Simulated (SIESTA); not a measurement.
B2W:

```
W B
1.0
     3.02000    0.00000    0.00000
    -1.51000    2.61540    0.00000
     0.00000    0.00000    3.05000
W B
1 2
Direct
  0.00000 0.00000 0.00000
  0.66667 0.33333 0.50000
  0.33333 0.66667 0.50000
```

- Program: SIESTA 5.4.2
- Task: relaxation of cell and atoms
- Functional: PBEsol
- Potentials or basis: PseudoDojo 0.4 standard (PBEsol files)
- Basis: DZP (energy shift 0.003 Ry; two zetas on semicore shells)
- Grid cutoff: 800 Ry
- Energy shift: 0.003 Ry
- k mesh: 8 × 8 × 7
- Occupations: fermi-dirac, width 0.05 eV
- Spin: no spin polarisation

At the start: pressure 36.2 GPa; volume 8.03 Å³/atom.

**Question.** Where does the relaxation end?

**Answer.** Over 10 steps the energy falls by 92.1 meV/atom and the volume is 8.82 Å³/atom (+9.8 %); space group P6/mmm (No. 191, to 0.05 Å).

Step by step:
| step | energy change (eV) | largest force (eV/Å) | pressure (GPa) | volume (Å³) |
| --- | --- | --- | --- | --- |
| 1 | 0.0000 | 0.0000 | 36.21 | 24.09 |
| 2 | -0.1226 | 0.0000 | 24.31 | 24.72 |
| 3 | -0.2464 | 0.0000 | 1.29 | 26.22 |
| 4 | -0.2494 | 0.0000 | -0.63 | 26.37 |
| 5 | -0.2534 | 0.0000 | -2.41 | 26.52 |
| 6 | -0.2578 | 0.0000 | -3.08 | 26.59 |
| 7 | -0.2676 | 0.0000 | -2.23 | 26.57 |
| 8 | -0.2730 | 0.0000 | -0.37 | 26.50 |
| 9 | -0.2751 | 0.0000 | -0.62 | 26.48 |
| 10 | -0.2762 | 0.0000 | -0.22 | 26.46 |

Final structure:
```
CELL_PARAMETERS angstrom
3.03009 0.00000 0.00000
-1.51505 2.62413 0.00000
0.00000 0.00000 3.32755
ATOMIC_POSITIONS crystal
W 0.00000 0.00000 0.00000
B 0.66667 0.33333 0.50000
B 0.33333 0.66667 0.50000
```

Caveat: short orbitals over semicore shells can move pressures by several GPa; the basis of atomic orbitals isn't converged, which shifts pressures, moduli and gaps.

Run time: the PBEsol cell relaxation behind this (3 atoms in its input) took 23 min on one thread of Arm Neoverse V1. The host was shared, so the time is rough.
